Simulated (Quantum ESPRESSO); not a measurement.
# HfS2 (P-3m1) in Quantum ESPRESSO: single point with PBE+D3M(BJ)+U

Aim: the single point of HfS2 with PBE+D3M(BJ)+U.

Program: Quantum ESPRESSO 7.5. These are calculated values, not measurements. Logs are shortened: lines on timing, memory, paths and dates and some standing lists are left out, and cuts for length are marked.

**1. The undisturbed crystal**

It takes space group P-3m1 (No. 164, trigonal). The conventional cell has a = 3.640 Å, b = 3.640 Å, c = 6.056 Å, α = 90.00°, β = 90.00°, γ = 120.00°. Around Hf (site symmetry -3m) lie 6 S at 2.54 Å. S (site symmetry 3m) is surrounded by 3 Hf at 2.54 Å.

The cell is a database's computed one.

**2. Single point, PBE+D3M(BJ)+U, collinear spin, ferromagnetic start (atoms moved at random, drawn with an rms of 0.15 Å)**

pw.in

```
&CONTROL
  calculation = 'scf'
  prefix = 'pwscf'
  outdir = './tmp'
  pseudo_dir = './pseudo'
  tprnfor = .true.
  tstress = .true.
  disk_io = 'low'
/
&SYSTEM
  ibrav = 0
  nat = 3
  ntyp = 2
  ecutwfc = 58
  nbnd = 22
  occupations = 'smearing'
  smearing = 'fd'
  degauss = 0.00367493
  nspin = 2
  starting_magnetization(1) = 0.0417
  starting_magnetization(2) = 0
  vdw_corr = 'grimme-d3'
  dftd3_version = 6
/
&ELECTRONS
  conv_thr = 6d-10
  electron_maxstep = 120
  mixing_beta = 0.3
/
ATOMIC_SPECIES
Hf   178.4900 Hf.upf
S     32.0600 S.upf
CELL_PARAMETERS angstrom
   3.6396641800    0.0000000000    0.0000000000
  -1.8198320900    3.1520416411    0.0000000000
   0.0000000000    0.0000000000    6.0555624700
ATOMIC_POSITIONS angstrom
Hf     0.0061291945    0.2198044718   -0.0537431169
S      0.0654429818    2.0432952336    1.5043833844
S      1.7522125890    0.9004594958    4.6659804389
K_POINTS automatic
4 4 3 0 0 0
HUBBARD {atomic}
U Hf-5d 5.0
```

pp_density.in

```
&INPUTPP
  prefix = 'pwscf'
  outdir = './tmp'
  filplot = 'density.dat'
  plot_num = 0
/
&PLOT
  nfile = 1
  filepp(1) = 'density.dat'
  iflag = 3
  output_format = 6
  fileout = 'density.cube'
/
```

pp_potential.in

```
&INPUTPP
  prefix = 'pwscf'
  outdir = './tmp'
  filplot = 'potential.dat'
  plot_num = 11
/
&PLOT
  nfile = 1
  filepp(1) = 'potential.dat'
  iflag = 3
  output_format = 6
  fileout = 'potential.cube'
/
```

pp_spin.in

```
&INPUTPP
  prefix = 'pwscf'
  outdir = './tmp'
  filplot = 'spin.dat'
  plot_num = 6
/
&PLOT
  nfile = 1
  filepp(1) = 'spin.dat'
  iflag = 3
  output_format = 6
  fileout = 'spin.cube'
/
```

pp_elf.in

```
&INPUTPP
  prefix = 'pwscf'
  outdir = './tmp'
  filplot = 'elf.dat'
  plot_num = 8
/
&PLOT
  nfile = 1
  filepp(1) = 'elf.dat'
  iflag = 3
  output_format = 6
  fileout = 'elf.cube'
/
```

Potentials or basis: PseudoDojo 0.4.1 SR PBE standard.

On the command line:

```bash
OMP_NUM_THREADS=1 pw.x -in pw.in > pw.out
OMP_NUM_THREADS=1 pp.x -in pp_density.in > pp_density.out
OMP_NUM_THREADS=1 pp.x -in pp_potential.in > pp_potential.out
OMP_NUM_THREADS=1 pp.x -in pp_spin.in > pp_spin.out
OMP_NUM_THREADS=1 pp.x -in pp_elf.in > pp_elf.out
```

pw.out:

```text
This program is part of the open-source Quantum ESPRESSO suite
     for quantum simulation of materials; please cite
[... 6 lines left out ...]
     --------------------
     sticks:   dense  smooth     PW     G-vecs:    dense   smooth      PW
     Sum         757     757    211                27991    27991    4307

     Using Slab Decomposition

     bravais-lattice index     =            0
     lattice parameter (alat)  =       6.8780  a.u.
     unit-cell volume          =     468.8181 (a.u.)^3
     number of atoms/cell      =            3
     number of atomic types    =            2
     number of electrons       =        24.00
     number of Kohn-Sham states=           22
     kinetic-energy cutoff     =      58.0000  Ry
     charge density cutoff     =     232.0000  Ry
     scf convergence threshold =      6.0E-10
     mixing beta               =       0.3000
     number of iterations used =            8  plain     mixing
     Exchange-correlation= PBE
                           (   1   4   3   4   0   0   0)
     Hubbard projectors: atomic
     Hubbard parameters of DFT+U (Dudarev formulation) in eV:
     U(Hf-5d) =  5.0000

     Internal variables: lda_plus_u =T, lda_plus_u_kind = 0

     Internal variables: orbital_resolved =F, hub_pot_fix =F, apply_U = F

     celldm(1)=   6.877968  celldm(2)=   0.000000  celldm(3)=   0.000000
     celldm(4)=   0.000000  celldm(5)=   0.000000  celldm(6)=   0.000000

     crystal axes: (cart. coord. in units of alat)
               a(1) = (   1.000000   0.000000   0.000000 )
               a(2) = (  -0.500000   0.866025   0.000000 )
               a(3) = (   0.000000   0.000000   1.663770 )

     reciprocal axes: (cart. coord. in units 2 pi/alat)
               b(1) = (  1.000000  0.577350 -0.000000 )
               b(2) = (  0.000000  1.154701  0.000000 )
               b(3) = (  0.000000 -0.000000  0.601045 )

     PseudoPot. # 1 for Hf read from file:
     Hf.upf
     Pseudo is Norm-conserving + core correction, Zval = 12.0
     Generated using ONCVPSP code by D. R. Hamann
     Using radial grid of 1656 points,  8 beta functions with:
                l(1) =   0
                l(2) =   0
                l(3) =   1
                l(4) =   1
                l(5) =   2
                l(6) =   2
                l(7) =   3
                l(8) =   3

     PseudoPot. # 2 for S  read from file:
     S.upf
     Pseudo is Norm-conserving + core correction, Zval =  6.0
     Generated using ONCVPSP code by D. R. Hamann
     Using radial grid of 1146 points,  6 beta functions with:
                l(1) =   0
                l(2) =   0
                l(3) =   1
                l(4) =   1
                l(5) =   2
                l(6) =   2

     atomic species   valence    mass     pseudopotential
     Hf               12.00   178.49000     Hf( 1.00)
     S                 6.00    32.06000     S ( 1.00)

     Starting magnetic structure
     atomic species   magnetization
     Hf              0.042
     S               0.000

     No symmetry found

   Cartesian axes

     site n.     atom                  positions (alat units)
         1        Hf     tau(   1) = (   0.0016840   0.0603914  -0.0147660  )
         2        S      tau(   2) = (   0.0179805   0.5613966   0.4133303  )
         3        S      tau(   3) = (   0.4814215   0.2474018   1.2819810  )

     --------------------------------------------
     DFT-D3 Dispersion Correction (3-body terms):
     --------------------------------------------
       Reference C6 values for interpolation:

         atom   Coordination number   C6
         S          0.000           268.01
         S          0.995           261.99
         S          1.990           251.62
         Hf         0.000          2882.48
         Hf         1.925          1560.77
         Hf         3.884           841.95

       Values used:

         atom   Coordination number  R0_AB[au]  C6      C8
         Hf         8.970            4.011    841.95 170130.07
         S          3.116            3.128    251.62  12327.26
         S          3.159            3.128    251.62  12327.26

         Molecular C6 ( Ry / a.u.^6 ) =      3680.30

     number of k points=    26  Fermi-Dirac smearing, width (Ry)=  0.0037
                       cart. coord. in units 2pi/alat
        k(    1) = (   0.0000000   0.0000000   0.0000000), wk =   0.0208333
        k(    2) = (   0.0000000   0.0000000   0.2003483), wk =   0.0416667
        k(    3) = (   0.0000000   0.2886751   0.0000000), wk =   0.0416667
        k(    4) = (   0.0000000   0.2886751   0.2003483), wk =   0.0416667
        k(    5) = (   0.0000000  -0.5773503   0.0000000), wk =   0.0208333
        k(    6) = (   0.0000000  -0.5773503   0.2003483), wk =   0.0416667
[... 18 lines left out ...]
        k(   25) = (   0.5000000   0.0000000   0.2003483), wk =   0.0416667
        k(   26) = (  -0.5000000   0.0000000   0.2003483), wk =   0.0416667

     Dense  grid:    27991 G-vectors     FFT dimensions: (  36,  36,  60)

     Generating pointlists ...
     new r_m :   0.2608 (alat units)  1.7940 (a.u.) for type    1
     new r_m :   0.2608 (alat units)  1.7940 (a.u.) for type    2

     Initial potential from superposition of free atoms

     starting charge      23.9981, renormalised to      24.0000

     STARTING HUBBARD OCCUPATIONS:

     =================== HUBBARD OCCUPATIONS ===================
     ------------------------ ATOM    1 ------------------------
     Tr[ns(  1)] (up, down, total) =   2.00000  0.00000  2.00000
     Atomic magnetic moment for atom   1 =   2.00000
     SPIN  1
     eigenvalues:
       0.400  0.400  0.400  0.400  0.400
     eigenvectors (columns):
       1.000  0.000  0.000  0.000  0.000
       0.000  1.000  0.000  0.000  0.000
       0.000  0.000  1.000  0.000  0.000
       0.000  0.000  0.000  1.000  0.000
       0.000  0.000  0.000  0.000  1.000
     occupation matrix ns (before diag.):
       0.400  0.000  0.000  0.000  0.000
       0.000  0.400  0.000  0.000  0.000
[... 6 lines left out ...]
     eigenvectors (columns):
       1.000  0.000  0.000  0.000  0.000
       0.000  1.000  0.000  0.000  0.000
       0.000  0.000  1.000  0.000  0.000
       0.000  0.000  0.000  1.000  0.000
       0.000  0.000  0.000  0.000  1.000
     occupation matrix ns (before diag.):
       0.000  0.000  0.000  0.000  0.000
       0.000  0.000  0.000  0.000  0.000
       0.000  0.000  0.000  0.000  0.000
       0.000  0.000  0.000  0.000  0.000
       0.000  0.000  0.000  0.000  0.000

     Number of occupied Hubbard levels =    2.0000

     Atomic wfc used for Hubbard projectors are NOT orthogonalized

     Starting wfcs are   18 randomized atomic wfcs +    4 random wfcs

     Self-consistent Calculation

     iteration #  1     ecut=    58.00 Ry     beta= 0.30
     Davidson diagonalization with overlap
     ethr =  1.00E-02,  avg # of iterations =  6.5

     =================== HUBBARD OCCUPATIONS ===================
     ------------------------ ATOM    1 ------------------------
     Tr[ns(  1)] (up, down, total) =   2.19402  1.70399  3.89801
     Atomic magnetic moment for atom   1 =   0.49002
     SPIN  1
     eigenvalues:
       0.329  0.349  0.378  0.552  0.586
     eigenvectors (columns):
      -0.920  0.249  0.295  0.071 -0.012
       0.211  0.054  0.529  0.463  0.677
       0.072  0.653 -0.167 -0.580  0.452
      -0.183 -0.695  0.167 -0.565  0.369
[... 161 lines left out ...]
     iteration # 15     ecut=    58.00 Ry     beta= 0.30
     Davidson diagonalization with overlap
     ethr =  5.10E-12,  avg # of iterations =  2.0

     Magnetic moment per site  (integrated on atomic sphere of radius R)
     atom   1 (R=0.261)  charge=  8.2908  magn= -0.0000
     atom   2 (R=0.261)  charge=  3.8314  magn=  0.0000
     atom   3 (R=0.261)  charge=  3.9271  magn=  0.0000

     End of self-consistent calculation

     =================== HUBBARD OCCUPATIONS ===================
     ------------------------ ATOM    1 ------------------------
     Tr[ns(  1)] (up, down, total) =   2.46341  2.46342  4.92683
     Atomic magnetic moment for atom   1 =  -0.00001
     SPIN  1
     eigenvalues:
       0.347  0.375  0.414  0.648  0.679
     eigenvectors (columns):
      -0.947  0.122  0.290  0.067 -0.015
       0.203  0.135  0.526  0.495  0.647
      -0.032  0.621 -0.205 -0.577  0.488
      -0.067 -0.721  0.226 -0.524  0.389
      -0.238 -0.249 -0.739  0.378  0.438
     occupation matrix ns (before diag.):
       0.354  0.018 -0.016 -0.011 -0.010
       0.018  0.579  0.014  0.011  0.124
[... 6 lines left out ...]
     eigenvectors (columns):
      -0.947  0.122  0.290  0.067 -0.015
       0.203  0.135  0.526  0.495  0.647
      -0.031  0.621 -0.205 -0.577  0.488
      -0.067 -0.720  0.226 -0.524  0.389
      -0.238 -0.249 -0.739  0.378  0.438
     occupation matrix ns (before diag.):
       0.354  0.018 -0.016 -0.011 -0.010
       0.018  0.579  0.014  0.011  0.124
      -0.016  0.014  0.540  0.138  0.011
      -0.011  0.011  0.138  0.498 -0.009
      -0.010  0.124  0.011 -0.009  0.492

     Number of occupied Hubbard levels =    4.9268

 ------ SPIN UP ------------

          k = 0.0000 0.0000 0.0000 (  3489 PWs)   bands (ev):

   -55.0454 -23.7864 -23.6605 -23.6481  -6.2754  -4.5819   2.7021   3.4641
     3.9816   6.1719   6.4820   6.6151   9.5021   9.7416  10.1721  11.1251
    11.8967  12.4962  13.5431  16.6318  16.7469  18.1649
[... 123 lines left out ...]
   -55.0560 -23.8225 -23.7582 -23.7149  -5.5449  -4.7276   2.5538   3.5118
     3.7917   4.7327   4.8233   5.4202   9.5685  10.0367  11.2107  12.2531
    13.1508  14.2955  15.0397  15.9798  16.3298  17.5536

          k =-0.2500 0.4330-0.2003 (  3495 PWs)   bands (ev):

   -55.0546 -23.8208 -23.7649 -23.7089  -5.4660  -4.7419   2.6020   3.3698
     3.7312   4.5797   4.8727   5.5619   9.6323   9.9832  11.4115  12.2593
    12.8818  14.4439  15.1109  15.6994  16.2820  17.7470

          k = 0.2500-0.4330-0.2003 (  3495 PWs)   bands (ev):

   -55.0546 -23.8206 -23.7650 -23.7089  -5.4691  -4.7329   2.6295   3.2957
     3.7125   4.5622   4.9314   5.6292   9.5627  10.0377  11.3863  12.0476
    13.2138  14.5060  14.9874  15.4460  16.3604  17.6979

          k = 0.5000 0.0000 0.2003 (  3495 PWs)   bands (ev):
[... 7 lines left out ...]
   -55.0560 -23.8253 -23.7627 -23.7149  -5.5384  -4.7122   2.7488   3.3793
     4.0267   4.5822   4.8893   5.4162   9.6514  10.2961  10.8080  11.8119
    12.2282  14.2566  15.3062  16.0473  17.0774  17.7408

 ------ SPIN DOWN ----------

          k = 0.0000 0.0000 0.0000 (  3489 PWs)   bands (ev):

   -55.0454 -23.7864 -23.6606 -23.6481  -6.2754  -4.5819   2.7021   3.4641
     3.9815   6.1719   6.4820   6.6152   9.5022   9.7415  10.1722  11.1251
    11.8967  12.4962  13.5431  16.6318  16.7469  18.1649
[... 123 lines left out ...]
   -55.0560 -23.8225 -23.7582 -23.7149  -5.5449  -4.7276   2.5538   3.5118
     3.7917   4.7327   4.8232   5.4202   9.5684  10.0367  11.2107  12.2531
    13.1507  14.2955  15.0397  15.9798  16.3297  17.5537

          k =-0.2500 0.4330-0.2003 (  3495 PWs)   bands (ev):

   -55.0546 -23.8208 -23.7649 -23.7089  -5.4660  -4.7419   2.6020   3.3698
     3.7312   4.5798   4.8726   5.5619   9.6322   9.9832  11.4116  12.2593
    12.8817  14.4439  15.1109  15.6994  16.2819  17.7471

          k = 0.2500-0.4330-0.2003 (  3495 PWs)   bands (ev):

   -55.0546 -23.8206 -23.7650 -23.7089  -5.4691  -4.7329   2.6295   3.2957
     3.7125   4.5623   4.9313   5.6292   9.5626  10.0377  11.3864  12.0476
    13.2137  14.5060  14.9874  15.4460  16.3604  17.6980

          k = 0.5000 0.0000 0.2003 (  3495 PWs)   bands (ev):
[... 7 lines left out ...]
   -55.0560 -23.8253 -23.7628 -23.7149  -5.5384  -4.7122   2.7487   3.3794
     4.0267   4.5822   4.8893   5.4162   9.6515  10.2962  10.8079  11.8119
    12.2281  14.2566  15.3062  16.0473  17.0774  17.7408

     the Fermi energy is     7.6346 ev

!    total energy              =    -157.04774909 Ry
     estimated scf accuracy    <          2.6E-10 Ry
     smearing contrib. (-TS)   =      -0.00000000 Ry
     internal energy E=F+TS    =    -157.04774909 Ry

     The total energy is F=E-TS. E is the sum of the following terms:
     one-electron contribution =     -59.93914975 Ry
     hartree contribution      =      37.11907561 Ry
     xc contribution           =     -41.31568229 Ry
     ewald contribution        =     -93.14295171 Ry
     DFT-D3 Dispersion         =      -0.19143115 Ry
     Hubbard energy            =       0.42239020 Ry

     total magnetization       =     0.00 Bohr mag/cell
     absolute magnetization    =     0.00 Bohr mag/cell

     convergence has been achieved in  15 iterations

     Forces acting on atoms (cartesian axes, Ry/au):

     atom    1 type  1   force =    -0.03216317   -0.08782012    0.09533281
     atom    2 type  2   force =    -0.01133644    0.03201193   -0.02735663
     atom    3 type  2   force =     0.04349961    0.05580819   -0.06797619

     Total force =     0.171360     Total SCF correction =     0.000026

     Computing stress (Cartesian axis) and pressure

          total   stress  (Ry/bohr**3)                   (kbar)     P=       -9.43
   0.00011729   0.00008566  -0.00030217           17.25       12.60      -44.45
   0.00008566  -0.00035833  -0.00009498           12.60      -52.71      -13.97
  -0.00030217  -0.00009498   0.00004880          -44.45      -13.97        7.18

=------------------------------------------------------------------------------=
   JOB DONE.
=------------------------------------------------------------------------------=
```

It took 1.7 min on 1 thread of Arm Neoverse V1, shared host; peak memory 0.16 GiB.

What came out:

| Property | Result |
| --- | --- |
| Free energy | -2136.7435 eV |
| Pressure | -0.9 GPa |
| Largest force | 3.434 eV/Å |
| Band gap on the k mesh | 2.14 eV, indirect (least direct gap 2.54 eV) |
| Net moment | 0.00 μB per cell |
| Absolute moment | 0.00 μB per cell |
| Valence electrons inside the program's atomic spheres | Hf 8.29; S 3.83, 3.93 |

Forces on the atoms (eV/Å):
```
Hf  -0.827 -2.258  2.451
S   -0.291  0.823 -0.703
S    1.118  1.435 -1.748
```

Levels at points of the mesh, in eV from the valence-band top:
Spin up:
```
            k point  band 8  band 9  band 10  band 11  band 12  band 13  band 14  band 15  band 16  band 17
 (0.00, 0.00, 0.00)   -3.15   -2.63    -0.44    -0.13     0.00     2.89     3.13     3.56     4.51     5.28
(0.00, -0.50, 0.00)   -3.15   -2.82    -2.44    -1.57    -0.77     2.34     4.43     4.85     6.15     6.66
(0.50, -0.50, 0.00)   -2.91   -2.55    -2.20    -1.47    -1.14     2.17     4.22     4.63     5.10     6.18
(-0.50, 0.00, 0.00)   -2.64   -2.35    -2.06    -1.61    -1.10     2.15     4.17     4.44     4.87     6.25
```
Spin down:
```tsv
k point	band 8	band 9	band 10	band 11	band 12	band 13	band 14	band 15	band 16	band 17
(0.00, 0.00, 0.00)	-3.15	-2.63	-0.44	-0.13	0.00	2.89	3.13	3.56	4.51	5.28
(0.00, -0.50, 0.00)	-3.15	-2.82	-2.44	-1.57	-0.77	2.34	4.43	4.85	6.15	6.66
(0.50, -0.50, 0.00)	-2.91	-2.55	-2.20	-1.47	-1.14	2.17	4.22	4.63	5.10	6.18
(-0.50, 0.00, 0.00)	-2.64	-2.35	-2.06	-1.61	-1.10	2.15	4.17	4.44	4.87	6.25
```

Eigenvalues of the final occupation matrices:
| site | spin | trace | eigenvalues |
| --- | --- | --- | --- |
| Hf 1 5d | 1 | 2.46 | 0.35 0.37 0.41 0.65 0.68 |
| Hf 1 5d | 2 | 2.46 | 0.35 0.37 0.41 0.65 0.68 |

Caveat: the k mesh is coarse (spacing up to 0.50 Å⁻¹), so the values aren't converged; spin-orbit coupling is left out, which moves the levels of the heavy elements; an odd mesh through Γ misses points on the zone boundary, where band edges often lie.
